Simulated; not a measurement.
**Axial (c/a) deformation path in MoW**

Level of theory: DFT PBE, scalar-relativistic, plane waves, PAW. The runs took a 420 eV cutoff, a Γ-centred 20×20×12 mesh and Gaussian smearing (0.15 eV). Spin–orbit coupling is left out, which can shift energies with elements as heavy as these. No spin polarisation. Energies are free energies at this smearing, counted from the undisturbed cell; pressure is positive in compression.

Reference structure (as given, not relaxed at this level; it stands at 2.4 GPa, and it needn't be the usual structure):

```
Mo W
1.0
     1.57928   -2.23430    0.00000
     1.57928    2.23430    0.00000
     0.00000    0.00000    4.48659
Mo W
1 1
Direct
  0.00000 0.00000 0.00000
  0.50000 0.50000 0.50000
```

At fixed volume and fractional coordinates, lengths along (0.000, 0.000, 1.000) are scaled against those across it; ρ is that ratio over its starting value. The cell is metallic on the mesh throughout.

(ρ, ΔE (meV/atom)): (0.850, 191.7), (0.920, 52.3), (1.000, 0.0), (1.100, 90.0), (1.200, 316.5)

Time and hardware: 5 of the runs behind this (PBE single point; inputs of 2 atoms) needed 19 to 24 s of wall time each (median 20 s), on one thread (processor not recorded). The program was a development build.
